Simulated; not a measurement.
Density of states of Ca

```cif
data_structure
_symmetry_space_group_name_H-M 'Fm-3m'
_symmetry_Int_Tables_number 225
_cell_length_a 5.5768
_cell_length_b 5.5768
_cell_length_c 5.5768
_cell_angle_alpha 90.000
_cell_angle_beta 90.000
_cell_angle_gamma 90.000
_cell_volume 173.44
loop_
_atom_site_label
_atom_site_type_symbol
_atom_site_symmetry_multiplicity
_atom_site_Wyckoff_symbol
_atom_site_fract_x
_atom_site_fract_y
_atom_site_fract_z
_atom_site_occupancy
Ca1 Ca 4 a 0.00000 0.00000 0.00000 1
```

The runs use the primitive cell with vectors (0.000, 2.788, 2.788), (2.788, 0.000, 2.788), (2.788, 2.788, 0.000) Å, to which the k mesh refers.

Symmetry: Fm-3m, No. 225, cubic system. The conventional cell has a = 5.577 Å, b = 5.577 Å, c = 5.577 Å, α = 90.00°, β = 90.00°, γ = 90.00°. Around Ca (site symmetry m-3m) lie 12 Ca at 3.94 Å.

Structure from Materials Project entry mp-45 (possibly hypothetical), not relaxed further.

All numbers below come from DFT, r2SCAN, all-electron LAPW, scalar-relativistic.

Settings: a Γ-centred 13×13×13 k mesh, Fermi–Dirac smearing of 0.05 eV, basis error target 0.5 meV/atom, no spin polarisation.

States per eV and cell, averaged over 0.6 eV, from -4.6 to 1.8 eV, with energies (bin centres) from the Fermi level; empty bins are left out. 

```tsv
E (eV)	total
-4.4	0.01
-3.8	0.14
-3.2	0.25
-2.6	0.34
-2.0	0.44
-1.4	0.57
-0.8	0.76
-0.2	1.02
0.4	1.17
1.0	2.19
1.6	1.45
```

Time and hardware: the run behind this took 4.1 s (wall time) on one thread of Intel Xeon 6975P-C (Granite Rapids), with a peak memory of 0.31 GiB. The command was `dft run input.yaml --threads 1 --pin off --max-ram 2048MiB --backend cpu --events-out ev --progress --plain --runs-dir out`. The host was shared, so the time is rough. The program was a development build.
